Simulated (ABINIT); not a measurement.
# TaN (Fm-3m) in ABINIT: reference runs

Aim: a first look at TaN with PBEsol, on the cell as given and on a disturbed one.

Everything below comes from runs of ABINIT 10.8.3 (patched build). Logs are shortened: lines on timing, memory, paths and dates and some standing lists are left out, and cuts for length are marked. The log counts tension as positive stress, the text compression.

## 1. The crystal as given

It takes space group Fm-3m (No. 225, cubic). The conventional cell has a = 4.423 Å, b = 4.423 Å, c = 4.423 Å, α = 90.00°, β = 90.00°, γ = 90.00°. Ta (site symmetry m-3m) is surrounded by 6 N at 2.21 Å. N (site symmetry m-3m) is surrounded by 6 Ta at 2.21 Å.

The cell comes from a database or a generator and needn't be the stable form of this composition.

## 2. Single point, PBEsol

The input, run.abi:

```
pp_dirpath "./"
pseudos "Ta.upf, N.upf"

acell 3*1.0
rprim
     0.0000000000     4.1787948431     4.1787948431
     4.1787948431     0.0000000000     4.1787948431
     4.1787948431     4.1787948431     0.0000000000
ntypat 2
znucl 73 7
natom 2
typat 1 2
xcart
     4.1787948431     4.1787948431     4.1787948431
     0.0000000000     0.0000000000     0.0000000000

ecut 42.0

kptopt 1
ngkpt 10 10 10
nshiftk 1
shiftk 0.0 0.0 0.0

ixc -116133

nband 13
occopt 3
tsmear 0.00183747

nstep 100
tolvrs 1.0e-10

iomode 3
prtwf 0
prteig 0
prtebands 0
enunit 2
prtden 1
prtvha 1
prtvclmb 1
prtpot 1
prtelf 1
```

Potentials or basis: PseudoDojo NC SR PBEsol v0.4.1 standard.

The run is started by

```sh
abinit run.abi > log 2>&1
```

run.abo:

```text
.Version 10.8.3 of ABINIT
 Symmetries : space group Fm -3 m (#225); Bravais cF (face-center cubic)
================================================================================
 Values of the parameters that define the memory need of the present run
     intxc =       0    ionmov =       0      iscf =       7    lmnmax =       8
     lnmax =       8     mgfft =      36  mpssoang =       4    mqgrid =    3001
     natom =       2  nloc_mem =       1    nspden =       1   nspinor =       1
    nsppol =       1      nsym =      48    n1xccc =    2501    ntypat =       2
    occopt =       3   xclevel =       2
       mpw =        1916          nfft =       46656          nkpt =          47
================================================================================
================================================================================

--------------------------------------------------------------------------------
------------- Echo of variables that govern the present computation ------------
--------------------------------------------------------------------------------
 -outvars: echo values of preprocessed input variables --------
            acell      1.0000000000E+00  1.0000000000E+00  1.0000000000E+00 Bohr
              amu      1.80947900E+02  1.40067400E+01
             ecut      4.20000000E+01 Hartree
           enunit           2
              ixc     -116133
         kptrlatt       10    0    0      0   10    0      0    0   10
          kptrlen      5.90970834E+01
            natom           2
            nband          13
            ngfft          36      36      36
             nkpt          47
            nstep         100
             nsym          48
           ntypat           2
           occopt           3
        prtebands           0
           prteig           0
           prtelf           1
           prtpot           1
         prtvclmb           1
           prtvha           1
            prtwf           0
            rprim      0.0000000000E+00  4.1787948431E+00  4.1787948431E+00
                       4.1787948431E+00  0.0000000000E+00  4.1787948431E+00
                       4.1787948431E+00  4.1787948431E+00  0.0000000000E+00
          spgroup         225
           tolvrs      1.00000000E-10
           tsmear      1.83747000E-03 Hartree
            typat      1  2
           xangst      2.2113229985E+00  2.2113229985E+00  2.2113229985E+00
                       0.0000000000E+00  0.0000000000E+00  0.0000000000E+00
            xcart      4.1787948431E+00  4.1787948431E+00  4.1787948431E+00
                       0.0000000000E+00  0.0000000000E+00  0.0000000000E+00
             xred      5.0000000000E-01  5.0000000000E-01  5.0000000000E-01
                       0.0000000000E+00  0.0000000000E+00  0.0000000000E+00
            znucl       73.00000    7.00000

================================================================================

 chkinp: Checking input parameters for consistency.
[... 109 lines left out ...]

 ----iterations are completed or convergence reached----

 Mean square residual over all n,k,spin=   80.952E-07; max=  30.150E-04
 reduced coordinates (array xred) for    2 atoms
       0.500000000000      0.500000000000      0.500000000000
       0.000000000000      0.000000000000      0.000000000000
 rms dE/dt=  0.0000E+00; max dE/dt=  0.0000E+00; dE/dt below (all hartree)
    1       0.000000000000      0.000000000000      0.000000000000
    2       0.000000000000      0.000000000000      0.000000000000

 cartesian coordinates (angstrom) at end:
    1      2.21132299850731     2.21132299850731     2.21132299850731
    2      0.00000000000000     0.00000000000000     0.00000000000000

 cartesian forces (hartree/bohr) at end:
    1     -0.00000000000000    -0.00000000000000    -0.00000000000000
    2     -0.00000000000000    -0.00000000000000    -0.00000000000000
 frms,max,avg= 0.0000000E+00 0.0000000E+00   0.000E+00  0.000E+00  0.000E+00 h/b

 cartesian forces (eV/Angstrom) at end:
    1     -0.00000000000000    -0.00000000000000    -0.00000000000000
    2     -0.00000000000000    -0.00000000000000    -0.00000000000000
 frms,max,avg= 0.0000000E+00 0.0000000E+00   0.000E+00  0.000E+00  0.000E+00 e/A
 length scales=  1.000000000000  1.000000000000  1.000000000000 bohr
              =  0.529177210544  0.529177210544  0.529177210544 angstroms
 Fermi (or HOMO) energy (hartree) =   0.58740   Average Vxc (hartree)=  -0.51313
 Eigenvalues (hartree) for nkpt=  47  k points:
 kpt#   1, nband= 13, wtk=  0.00100, kpt=  0.0000  0.0000  0.0000 (reduced coord)
  -1.96847   -0.72683   -0.72683   -0.72683   -0.09829    0.44821    0.44821    0.44821
   0.51061    0.51061    0.51061    0.58815    0.58815
      occupation numbers for kpt#   1
   2.00000    2.00000    2.00000    2.00000    2.00000    2.00000    2.00000    2.00000
   2.00000    2.00000    2.00000    0.79924    0.79924
 prteigrs : prtvol=0 or 1, do not print more k-points.

 Fermi (or HOMO) energy (eV) =  15.98407   Average Vxc (eV)= -13.96299
 Eigenvalues (   eV  ) for nkpt=  47  k points:
 kpt#   1, nband= 13, wtk=  0.00100, kpt=  0.0000  0.0000  0.0000 (reduced coord)
 -53.56478  -19.77794  -19.77794  -19.77794   -2.67450   12.19631   12.19631   12.19631
  13.89439   13.89439   13.89439   16.00442   16.00442
 prteigrs : prtvol=0 or 1, do not print more k-points.

--- !EnergyTerms
iteration_state     : {dtset: 1, }
comment             : Components of total free energy in Hartree
kinetic             :  2.42533167547883E+01
hartree             :  7.60306640161089E+00
xc                  : -1.77781570485291E+01
Ewald energy        : -6.16881514960491E+01
psp_core            :  3.32672465516987E+00
local_psp           : -3.47435377352897E+01
non_local_psp       :  3.53218863197977E+00
internal            : -7.54945498363190E+01
'-kT*entropy'       : -2.15671248175807E-04
total_energy        : -7.54947655075672E+01
total_energy_eV     : -2.05431722377618E+03
band_energy         : -5.39281989721668E+00
...

 Cartesian components of stress tensor (hartree/bohr^3)
  sigma(1 1)=  3.78026444E-04  sigma(3 2)=  0.00000000E+00
  sigma(2 2)=  3.78026444E-04  sigma(3 1)=  0.00000000E+00
  sigma(3 3)=  3.78026444E-04  sigma(2 1)=  0.00000000E+00

-Cartesian components of stress tensor (GPa)         [Pressure= -1.1122E+01 GPa]
- sigma(1 1)=  1.11219220E+01  sigma(3 2)=  0.00000000E+00
- sigma(2 2)=  1.11219220E+01  sigma(3 1)=  0.00000000E+00
- sigma(3 3)=  1.11219220E+01  sigma(2 1)=  0.00000000E+00

== END DATASET(S) ==============================================================
================================================================================

 -outvars: echo values of variables after computation  --------
            acell      1.0000000000E+00  1.0000000000E+00  1.0000000000E+00 Bohr
           etotal     -7.5494765508E+01
            fcart     -0.0000000000E+00 -0.0000000000E+00 -0.0000000000E+00
                      -0.0000000000E+00 -0.0000000000E+00 -0.0000000000E+00
            rprim      0.0000000000E+00  4.1787948431E+00  4.1787948431E+00
                       4.1787948431E+00  0.0000000000E+00  4.1787948431E+00
                       4.1787948431E+00  4.1787948431E+00  0.0000000000E+00
           strten      3.7802644399E-04  3.7802644399E-04  3.7802644399E-04
                       0.0000000000E+00  0.0000000000E+00  0.0000000000E+00
           xangst      2.2113229985E+00  2.2113229985E+00  2.2113229985E+00
                       0.0000000000E+00  0.0000000000E+00  0.0000000000E+00
             xred      5.0000000000E-01  5.0000000000E-01  5.0000000000E-01
                       0.0000000000E+00  0.0000000000E+00  0.0000000000E+00
 Calculation completed.
```

It took 32 s on 1 thread of Arm Neoverse V2, shared host; peak memory 0.08 GiB.

Results:

```
Free energy                                           : -2054.3172 eV
Pressure                                              : -11.1 GPa
Band gap on the k mesh                                : none (metal or under the smearing width)
Valence electrons inside the program's atomic spheres : Ta 9.27; N 5.32
```

Levels at points of the mesh, in eV from the Fermi level:
| k point | band 5 | band 6 | band 7 | band 8 | band 9 | band 10 | band 11 | band 12 | band 13 |
| --- | --- | --- | --- | --- | --- | --- | --- | --- | --- |
| (0.00, 0.00, 0.00) | -18.66 | -3.79 | -3.79 | -3.79 | -2.09 | -2.09 | -2.09 | 0.02 | 0.02 |
| (0.50, 0.00, 0.00) | -15.70 | -10.28 | -7.48 | -7.48 | 1.83 | 1.83 | 1.92 | 3.69 | 7.34 |
| (0.50, 0.50, 0.00) | -17.40 | -6.62 | -5.39 | -4.61 | -4.61 | 2.03 | 3.45 | 3.45 | 4.36 |

## 3. Single point, PBEsol (atoms moved at random, drawn with an rms of 0.05 Å)

The input, run.abi:

```
# Pseudopotentials
pp_dirpath "./"
pseudos "Ta.upf, N.upf"

# Structure
acell 5.9097083415 5.9097083415 5.9097083415
rprim
     0.0000000000     0.7071067812     0.7071067812
     0.7071067812     0.0000000000     0.7071067812
     0.7071067812     0.7071067812     0.0000000000
ntypat 2
znucl 73 7
natom 2
typat 1 2
xred
     0.5135260000     0.4842130000     0.5289790000
    -0.0129020000    -0.0147020000     0.0156950000
chkprim 0
chksymtnons 0
tolsym 1.0e-6

# Plane-wave basis
ecut 42.0

# k points
kptopt 1
ngkpt 10 10 10
nshiftk 1
shiftk 0.0 0.0 0.0

# Exchange and correlation
ixc -116133

# Bands and occupations
nband 13
occopt 3
tsmear 0.05 eV

# SCF cycle
nstep 100
tolvrs 1.0e-10

# Output
iomode 3
prtwf 0
prteig 0
prtebands 0
enunit 2
prtden 1
prtvha 1
prtvclmb 1
prtpot 1
prtelf 1
```

Potentials or basis: PseudoDojo NC SR PBEsol v0.4.1 standard.

The run is started by

```sh
abinit run.abi > log 2>&1
```

run.abo:

```text
.Version 10.8.3 of ABINIT
 Symmetries : space group P1 (#  1); Bravais aP (primitive triclinic)
================================================================================
 Values of the parameters that define the memory need of the present run
     intxc =       0    ionmov =       0      iscf =       7    lmnmax =       8
     lnmax =       8     mgfft =      36  mpssoang =       4    mqgrid =    3001
     natom =       2  nloc_mem =       1    nspden =       1   nspinor =       1
    nsppol =       1      nsym =       1    n1xccc =    2501    ntypat =       2
    occopt =       3   xclevel =       2
       mpw =        1916          nfft =       46656          nkpt =         504
================================================================================
================================================================================

--------------------------------------------------------------------------------
------------- Echo of variables that govern the present computation ------------
[... 224 lines left out ...]
- sigma(1 1)=  1.04497684E+01  sigma(3 2)=  2.64626773E-01
- sigma(2 2)=  7.97902835E+00  sigma(3 1)=  6.08171553E-02
- sigma(3 3)=  9.57056958E+00  sigma(2 1)=  1.56642560E-01

== END DATASET(S) ==============================================================
================================================================================

 -outvars: echo values of variables after computation  --------
            acell      5.9097083415E+00  5.9097083415E+00  5.9097083415E+00 Bohr
           etotal     -7.5493341989E+01
            fcart     -3.7211151095E-03 -1.2149813950E-02 -7.9226977688E-03
                       3.7211151095E-03  1.2149813950E-02  7.9226977688E-03
            rprim      0.0000000000E+00  7.0710678120E-01  7.0710678120E-01
                       7.0710678120E-01  0.0000000000E+00  7.0710678120E-01
                       7.0710678120E-01  7.0710678120E-01  0.0000000000E+00
           strten      3.5518041004E-04  2.7120166118E-04  3.2529704807E-04
                       8.9944811950E-06  2.0671330943E-06  5.3241724117E-06
           xangst      2.2404947716E+00  2.3053152826E+00  2.2063231973E+00
                       2.1958437376E-03  6.1762251350E-03 -6.1041360052E-02
             xred      5.1352600000E-01  4.8421300000E-01  5.2897900000E-01
                      -1.2902000000E-02 -1.4702000000E-02  1.5695000000E-02
 Calculation completed.
```

It took 5.6 min on 1 thread of Arm Neoverse V2, shared host; peak memory 0.26 GiB.

Results:

```
Free energy                                           : -2054.2785 eV
Pressure                                              : -9.3 GPa
Largest force                                         : 0.770 eV/Å
Band gap on the k mesh                                : none (metal or under the smearing width)
Valence electrons inside the program's atomic spheres : Ta 9.27; N 5.32
```

Forces on the atoms (eV/Å):
```
Ta  -0.191 -0.625 -0.407
N    0.191  0.625  0.407
```

Spin-orbit coupling is left out, which matters for the levels of Ta.
